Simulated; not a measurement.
GdSi2Rh2:

```
CELL_PARAMETERS angstrom
-2.02712 2.02712 5.00637
2.02712 -2.02712 5.00637
2.02712 2.02712 -5.00637
ATOMIC_POSITIONS crystal
Gd 0.00000 0.00000 0.00000
Rh 0.25000 0.75000 0.50000
Rh 0.75000 0.25000 0.50000
Si 0.37687 0.37687 0.00000
Si 0.62313 0.62313 0.00000
```

The cell is a database's computed one.

Base run:

| Property | Result |
| --- | --- |
| Program | unnamed code |
| Functional | BLYP |
| Potentials or basis | built-in PAW |
| Cutoff | 420 eV (not typed: the program's choice for these potentials) |
| k mesh | 9 × 9 × 9 |
| Occupations | fermi-dirac, width 0.05 eV |
| Spin | collinear spin, ferromagnetic start |
| Starting moments | [7.0, 0.6, 0.6, 0.0, 0.0] μB |

Its results: band gap on the k mesh none (metal or under the smearing width); pressure 9.3 GPa; net moment 7.09 μB per cell; site moments Gd +6.95; Rh +0.02; Si -0.00 μB; largest force 0.309 eV/Å.

Question: The run is repeated on the same cell with these changes: functional from BLYP to r2SCAN; cutoff from 420 eV (not typed: the program's choice for these potentials) to 500 eV (not typed: the program's choice for these potentials). What comes out?

Answer: Band gap on the k mesh none (metal or under the smearing width); pressure -0.3 GPa; net moment 7.24 μB per cell; site moments Gd +7.09; Rh +0.01; Si -0.01 μB; largest force 0.066 eV/Å.

Caveats: spin-orbit coupling is left out, which moves the levels of the heavy elements; without U or exact exchange the f levels are misplaced, which can close gaps and shift moments and volumes; the PAW data sets come from PBE, with cores solved anew for the run's functional, which leaves a small shift of forces and pressure; the magnetic or orbital state may not be the lowest (some runs).

Wall time of the runs with 5 atoms in the input: BLYP band structure, 40 s; r2SCAN band structure, 84 s. They ran on 2 threads of Arm Neoverse V2. Launch command: `dft run input.yaml --threads 2 --pin off --max-ram 5632MiB --backend cpu --events-out ev --progress --plain --runs-dir out`. This isn't a like-for-like benchmark. The hosts were shared, and the program was a development build.
